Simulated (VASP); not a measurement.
SiC (Moissanite 3C):

```xyz
2
Lattice="0.0000 2.1790 2.1790 2.1790 0.0000 2.1790 2.1790 2.1790 0.0000" Properties=species:S:1:pos:R:3 pbc="T T T"
Si    0.0000    0.0000    0.0000
C     3.2685    3.2685    3.2685
```

```yaml
Program: VASP 6.6.1
Task: relaxation of cell and atoms
Functional: LDA
Potentials_or_basis: VASP PAW LDA potentials, release 64 (Si, C)
Cutoff: 600 eV
k_mesh: 10 × 10 × 10
Occupations: fermi-dirac, width 0.05 eV
Spin: no spin polarisation
```

At the start: pressure -4.2 GPa; volume 10.35 Å³/atom.

Where does the relaxation end?

Over 3 steps the energy falls by 2.6 meV/atom and the volume is 10.15 Å³/atom (-1.9 %); space group F-43m (No. 216, to 0.05 Å).

The path:
| step | energy change (eV) | largest force (eV/Å) | pressure (GPa) | volume (Å³) |
| --- | --- | --- | --- | --- |
| 1 | 0.0000 | 0.0000 | -4.18 | 20.69 |
| 2 | 0.0009 | 0.0000 | 4.83 | 19.89 |
| 3 | -0.0052 | 0.0000 | -0.02 | 20.30 |

Final structure:
```xyz
2
Lattice="0.0000 2.1653 2.1653 2.1653 0.0000 2.1653 2.1653 2.1653 0.0000" Properties=species:S:1:pos:R:3 pbc="T T T"
Si    0.0000    0.0000    0.0000
C     3.2479    3.2479    3.2479
```

The LDA cell relaxation behind this (2 atoms in its input) needed 9.6 s on one MPI rank of Intel Xeon 6975P-C (Granite Rapids). Command: `mpirun -np 1 vasp_std > vasp.out`. The host was shared with other jobs, which can slow a run.
